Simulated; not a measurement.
Defect calculation, host Si2W

Theory: DFT PBE, scalar-relativistic, plane waves, PAW. Settings: 420 eV cutoff, 4×4×4 k-mesh, Gaussian smearing of 0.10 eV, no spin polarisation.

Host crystal, relaxed:

```yaml
crystal:
  lattice:
    - [-1.61450, 1.61450, 3.93341]
    - [1.61450, -1.61450, 3.93341]
    - [1.61450, 1.61450, -3.93341]
  atoms:
    - { symbol: Si, position: [0.33457, 0.33457, 0.00000] }
    - { symbol: Si, position: [0.66543, 0.66543, 0.00000] }
    - { symbol: W, position: [0.00000, 0.00000, 0.00000] }
```

Supercell of 27 atoms, rows in host cell vectors: 1 1 0; 2 -1 0; -1 -1 -3. Atoms relax at the host's cell from a start displaced at random by 0.06 Å near the defect, so other minima may exist. The cell is small, so energies carry finite-size errors of tenths of an eV. The host is a metal. Atoms are taken from and returned to the elements' standard states.

Spin-orbit coupling is left out, which matters for the bands and energies of heavy elements.

The defect is an interstitial at (0.100, 0.600, 0.500) of the host cell.

| charge | E_f at the valence band top (eV) | moment (μB) | largest move (Å) | atoms near the site |
| --- | --- | --- | --- | --- |
| 0 | 9.35 | 0.00 | 1.56 | 3 Si at 2.35 Å, 1 Si at 2.38 Å, 2 W at 2.52 Å, 1 W at 2.76 Å, 1 Si at 2.79 Å |

Which element is it? Judge by the nearest distance in charge 0 and covalent radii.
A. O
B. W
C. Ca
D. H
E. Ba

B. The nearest neighbour is Si at 2.35 Å, and the summed covalent radii with Si are 3.26 Å for Ba, 2.87 Å for Ca, 1.42 Å for H, 1.77 Å for O, 2.73 Å for W, so W fits best. Bonds can miss such sums by a tenth of an ångström or more.

Cost: 2 runs of about 79 core-minutes in all, on Arm Neoverse V1 (shared hosts).